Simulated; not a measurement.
Varying the input for ScC

All trials start from this input:

```yaml
crystal:
  lattice:
    - [0.0, 2.342873, 2.342873]
    - [2.342873, 0.0, 2.342873]
    - [2.342873, 2.342873, 0.0]
  atoms:
    - { symbol: Sc, position: [0.0, 0.0, 0.0] }
    - { symbol: C, position: [0.5, 0.5, 0.5] }
basis:
  ecutwfc: 420
kpoints:
  mp_grid: { grid: [8, 8, 8] }
hamiltonian:
  xc: pbe
scf:
  occupations: { method: gaussian, width: 0.1 }
output:
  forces: true
  stress: true
  eigenvalues: true
```

Command:

```bash
dft run input.yaml --threads 1 --pin off --max-ram 1331MiB --backend cpu --events-out ev --progress --plain --runs-dir out
```

The run converges in 6 SCF iterations on 29 irreducible k-points: pressure -0.23 GPa, no gap.

These settings were drawn at random to show what each does; none of the numbers is a converged property of the crystal. Each trial's input is given as a difference from the reference's; energies are extrapolated to zero smearing where there is one, and pressure is positive in compression.

Trial 1:

```diff
 basis:
-  ecutwfc: 420
+  ecutwfc: "15 Ry"
 hamiltonian:
+  hubbard: { sites: [{ species: Sc, l: d, u_eff: 1.0 }] }
 scf:
+  mixing: { algorithm: msr1, beta: 0.34 }
+  initial_density: { chi_scale: 0, normalization: atom }
+  max_iter: 92
+magnetization:
+  spin_polarized: true
```

The run converges in 13 SCF iterations on 29 irreducible k-points: pressure -2.12 GPa (unreliable at so low a cutoff), no gap, cell moment 0.00 μB. It warns that the cutoff lies under the recommended one, 420 eV for these potentials; that the count of filled bands differs between k-points; that no starting moments were given; that the state wasn't tested for a lower one. Under a U the state reached may not be the lowest.

Trial 2:

```diff
 basis:
-  ecutwfc: 420
+  ecutwfc: 60
 kpoints:
-  mp_grid: { grid: [8, 8, 8] }
+  mp_grid: { grid: [5, 8, 5], shift: [0.83, 0.56, 0.32] }
 hamiltonian:
-  xc: pbe
+  xc: r2scan
+  hubbard: { sites: [{ species: Sc, l: d, u: 5.3, j: 0.31 }] }
+  dispersion: d3bjatm
 scf:
-  occupations: { method: gaussian, width: 0.1 }
+  occupations: { method: gaussian, width: 0.013 }
+  convergence: { dr2_threshold: -1.0e-06 }
+  max_iter: 66
```

The program refuses the input:

```text
Error: invalid value for `scf.convergence.dr2_threshold`: must be finite and > 0; got -0.000001 eV
```

Next try, with these keys changed back:

```diff
 scf:
-  convergence: { dr2_threshold: -1.0e-06 }
```

The run converges in 7 SCF iterations on 200 irreducible k-points: pressure -54.47 GPa (unreliable at so low a cutoff), no gap. It warns that the cutoff lies under the recommended one, 500 eV for these potentials; that the count of filled bands differs between k-points; that the mesh lowers the symmetry.